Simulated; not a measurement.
# SnSb: a relaxation

The task is a relaxation on SnSb. The structure is shown as the input types it.

Program: an electronic-structure code. Level of theory: DFT, PBE, PAW with the program's default frozen-core files, scalar-relativistic. These are calculated values, not measurements.

### Step 1. The starting structure

Symmetry: Fm-3m, No. 225, cubic system. Conventional cell: a = 6.130 Å, b = 6.130 Å, c = 6.130 Å, α = 90.00°, β = 90.00°, γ = 90.00°. Sn (site symmetry m-3m) is surrounded by 6 Sb at 3.06 Å. Around Sb (site symmetry m-3m) lie 6 Sn at 3.06 Å.

Structure file:

```cif
data_structure
_symmetry_space_group_name_H-M 'P 1'
_symmetry_Int_Tables_number 1
_cell_length_a 4.3346
_cell_length_b 4.3346
_cell_length_c 4.3346
_cell_angle_alpha 60.000
_cell_angle_beta 60.000
_cell_angle_gamma 60.000
_cell_volume 57.59
loop_
_atom_site_label
_atom_site_type_symbol
_atom_site_fract_x
_atom_site_fract_y
_atom_site_fract_z
_atom_site_occupancy
Sn1 Sn 0.00000 0.00000 0.00000 1
Sb1 Sb 0.50000 0.50000 0.50000 1
```

### Step 2. The calculation

Contents of input.yaml:

```yaml
crystal:
  lattice:
    - [0.0, 3.065, 3.065]
    - [3.065, 0.0, 3.065]
    - [3.065, 3.065, 0.0]
  atoms:
    - { symbol: Sn, position: [0.0, 0.0, 0.0] }
    - { symbol: Sb, position: [0.5, 0.5, 0.5] }
kpoints:
  mp_grid: { grid: [12, 12, 12] }
scf:
  occupations: { method: fermi_dirac, width: 0.05 }
  max_iter: 80
hamiltonian:
  xc: pbe
  pseudopotentials: { kind: paw }
output:
  forces: true
  stress: true
relax:
  f_tol: 0.005
  max_steps: 50
  cell: {}
basis:
  ecutwfc: "400 K"
```

The run is started by

```sh
> dft run input.yaml --threads 1 --pin off --max-ram 2048MiB --backend cpu --events-out ev --progress --plain --runs-dir out
```

The log of the run:

```text
Error: inconsistent input (basis.ecutwfc, kpoints): the smallest per-k basis holds n_pw = 0 plane waves (k-point 1, counted from 0 among those solved) but the deck needs at least 16 band(s) per channel, and no run solves more bands than the smallest per-k basis has plane waves; raise basis.ecutwfc until the smallest per-k basis, which caps the automatic band count, holds at least 16 plane waves
```

Wall time 0.07 s (1 thread of Arm Neoverse V1, shared host); peak memory 0.075 GiB.

### Step 3. Diagnosis

The program refused the input before any cycle. Its message: «inconsistent input (basis.ecutwfc, kpoints): the smallest per-k basis holds n_pw = 0 plane waves (k-point 1, counted from 0 among those solved) but the deck needs at least 16 band(s) per channel ...»

The suspect setting: basis.ecutwfc is 400 K. A slip in the unit of the value. At this value the smallest basis holds 0 plane waves, fewer than the 16 bands to be solved.

What to do: delete basis.ecutwfc (the default then holds).

### Step 4. Again, with the input mended

Besides the cure, the input differs in scf.max_iter.

Changes to input.yaml since step 2:

```diff
@@ -12,3 +12,2 @@
   occupations: { method: fermi_dirac, width: 0.05 }
-  max_iter: 80
 hamiltonian:
@@ -23,3 +22 @@
   cell: {}
-basis:
-  ecutwfc: "400 K"
```

The run is started by

```sh
> dft run input.yaml --threads 1 --pin off --max-ram 2048MiB --backend cpu --events-out ev --progress --plain --runs-dir out
```

The main lines of its log:

```text
[...]
Basis set: ecut = 420 eV, 1139 PW (Γ), exchange–correlation on 60×60×60 points (8 copies of the dense FFT grid, shifted against one another)
[...]
k-points: 72 of 1728
[...]
SCF iter   1: F=—  HF=-12508.689892 eV  |F-HF|=—  |Δ(HF+E_count)|=         —  Δρ=9.53e-4  dr2=5.63e-4  ethr=1.77e-3  ⟨swp⟩=6.4  Hψ=7183  notcnv=0
preconditioner: auto → Kerker (q_TF=auto, 2.434 Å⁻¹)  [metal: Δε(μ)=0.055 eV  Ē_g=8.890 eV  σ=0.050 eV  W_gap=0.27  n_scr=14 (ndim 8)  ℏωp=14.7 eV  f_vac=0.000  D(μ)=1.09/eV (n_scr^D=8)]
SCF iter   2: F=—  HF=-12508.688635 eV  |F-HF|=—  |Δ(HF+E_count)|=   1.26e-3  Δρ=5.90e-4  dr2=2.67e-4  ethr=1.94e-6  ⟨swp⟩=2.1  Hψ=3014  notcnv=0
[...]
relax step   1: F+E_penalty+E_count = -12508.68860688 eV  Δ(F+E_penalty+E_count) = +0.000e0 eV  max|allowed force component| = 3.859e-29 eV/Å  Δτ_max = 0.0000 Å  P = +1.571 GPa  Ω = 57.587 Å³  (6 SCF iters, dr2 threshold 1.00e-7 eV, accepted)
[...]
Basis set: ecut = 420 eV, 1243 PW (Γ), exchange–correlation on 60×60×60 points (8 copies of the dense FFT grid, shifted against one another)
[...]
relax step   2: F+E_penalty+E_count = -12508.69384270 eV  Δ(F+E_penalty+E_count) = -5.236e-3 eV  max|allowed force component| = 2.146e-29 eV/Å  Δτ_max = 0.0000 Å  P = -0.757 GPa  Ω = 60.190 Å³  energy of the carried Pulay correction = -5.480e-4 eV  (5 SCF iter
[...]
Basis set: ecut = 420 eV, 1211 PW (Γ), exchange–correlation on 60×60×60 points (8 copies of the dense FFT grid, shifted against one another)
[...]
relax step   3: F+E_penalty+E_count = -12508.69623236 eV  Δ(F+E_penalty+E_count) = -2.390e-3 eV  max|allowed force component| = 6.258e-29 eV/Å  Δτ_max = 0.0000 Å  P = -0.045 GPa  Ω = 59.318 Å³  energy of the carried Pulay correction = -3.672e-4 eV  (4 SCF iter
[...]
SCF iter   5: F=—  HF=-12508.696588 eV  |F-HF|=—  |Δ(HF+E_count)|=   1.65e-9  Δρ=2.42e-7  dr2=3.88e-11  ethr=5.17e-12  ⟨swp⟩=2.0  Hψ=1696  notcnv=0
SCF iter   6: F=-12508.696588 eV  HF=-12508.696588 eV  |F-HF|=3.64e-12  |Δ(HF+E_count)|=  3.64e-12  Δρ=5.33e-8  dr2=1.21e-12  ethr=1.00e-12  ⟨swp⟩=5.8  Hψ=5355  notcnv=0
[...]
relax step   4: F+E_penalty+E_count = -12508.69658832 eV  Δ(F+E_penalty+E_count) = -3.560e-4 eV  max|allowed force component| = 5.522e-29 eV/Å  Δτ_max = 0.0000 Å  P = -0.047 GPa  Ω = 59.318 Å³  stress off target by 4.68e-2 GPa  SCF on the basis re-selected at 
[...]
SCF converged after 6 iterations
Free energy (F): -12508.696588 eV
[...]
E sigma→0 (E₀):  -12508.691854 eV
[...]
Fermi energy:    9.661058 eV
[...]
  P = ⅓ Tr σ = -0.0468 GPa (-0.468 kbar)
--- Relaxed structure (3 steps of the walk, 3 accepted, 1 SCFs on fresh bases) ---
[...]
```

It took 15 s on 1 thread of Arm Neoverse V1, shared host; peak memory 0.38 GiB.

### Step 5. Outcome

| quantity | value |
| --- | --- |
| first try | refused |
| cause | wrong unit |
| second try | converged |
| energy (zero set by the potentials) | -12508.6966 eV |
| pressure | -0.05 GPa |
| gap on the mesh | none (metal on this mesh) |
| largest force | 0.000 eV/Å |

In words: With the input mended the run converges.
